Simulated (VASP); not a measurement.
SrAlGe under changes of volume

One of the cells (25.977 Å³/atom); the others are scaled copies at fixed shape and fractional positions:

```xyz
3
Lattice="4.3250 0.0000 0.0000 -2.1625 3.7455 0.0000 0.0000 0.0000 4.8107" Properties=species:S:1:pos:R:3 pbc="T T T"
Sr    0.0000    0.0000    0.0000
Ge    0.0000    2.4970    2.4053
Al    2.1625    1.2485    2.4053
```

The cell comes from a database or a generator and needn't be the stable form of this composition.

| Item | Value |
| --- | --- |
| Program | VASP 6.6.1 |
| Functional | PBE |
| Potentials or basis | VASP PAW PBE potentials, release 64 (Sr_sv, Ge_d, Al) |
| Cutoff | 520 eV |
| k mesh | 7 × 7 × 6 |
| Occupations | fermi-dirac, width 0.05 eV |
| Spin | no spin polarisation |

```csv
volume (Å³/atom),energy over the lowest point (meV/atom),pressure (GPa)
23.939,25.46,4.5
24.449,13.23,3.1
24.958,?,?
25.977,0.00,-0.1
26.486,1.81,-1.0
26.995,6.30,-1.8
```

What does the run at 24.958 Å³/atom give?

Energy over the lowest point 5.21 meV/atom; pressure 1.9 GPa.

Worked out: A Birch-Murnaghan fit of order 3 (a polynomial in V^(-2/3)) to the other rows has its minimum at 25.89 Å³/atom with B0 = V·E''(V) = 47 GPa and B' = 5.3 at fixed shape and positions, which overstates the stiffness. It gives 5.25 meV/atom at 24.958 Å³/atom, against the run's 5.21, and -dE/dV = 1.9 GPa, against 1.9.

Energies are extrapolated to zero smearing.

Timing: 6 timed runs behind this (PBE equation of state; inputs of 3 atoms) took 27 to 34 s of wall time each (median 27 s), on one MPI rank of AMD EPYC 9R45 (Zen 5). Launch command: `mpirun -np 1 vasp_std > vasp.out`. The hosts were shared, so the times are rough.
